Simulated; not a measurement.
YSb: strain energy, fitted

YSb, Fm-3m, a = 6.117 Å. The structure is a COD entry; whether it is the stable form wasn't checked. The program: PBEsol, PAW, 420 eV, Γ-centred 12×12×10 mesh on 4 atoms, Gaussian smearing 0.10 eV; no spin polarisation. Series: uniaxial strain along a, with b, c and atoms relaxed; x is the strain in per cent. The axes a, b, c are those of the computed cell (4.325, 4.325, 6.117 Å), along [1 1 0], [-1 1 0], [0 0 1] of the cell named above. y is the free energy over the unstrained cell, V0 = 28.611 Å³/atom.

| x (%) | y (meV/atom) |
| --- | --- |
| -6.0 | ? |
| -4.0 | 10.74 |
| -2.0 | 2.67 |
| 0.0 | 0.00 |
| 2.0 | 2.65 |
| 4.0 | 10.37 |
| 6.0 | 22.99 |

Fit y = c2 x² + c3 x³ to the other rows, turn c2 into a modulus, and predict the missing energy.

Least squares on the rows shown. y = 0.65889 x² − 0.0033017 x³. In eV per unit strain² c2 is 6.589; this is Young's modulus along the axis (E = ½ Y V0 ε²): 2 × 6.589 × 160.2 / (28.611) = 74 GPa. At x = -6.0 the fit asked for gives 24.43 meV/atom. The run gave 24.27 meV/atom, so the fit is 0.16 meV/atom too high, 0.66 % of the span of the series, against an rms of 0.03 meV/atom on the fitted rows. The row lies outside the fitted range. With a term in x⁴ added, a fit to the same known rows predicts 24.21 meV/atom, so most of the miss is curvature that the known rows already hold.

Wall time of the runs with 4 atoms in the input, where recorded: PBEsol single point, 15 s on one thread of Intel Xeon 6975P-C (Granite Rapids); PBEsol cell relaxation (6 runs), 4.8 to 7 min each on one thread of Arm Neoverse V1. Each time covers all that its run computed. The hosts were shared, and the program was a development build.
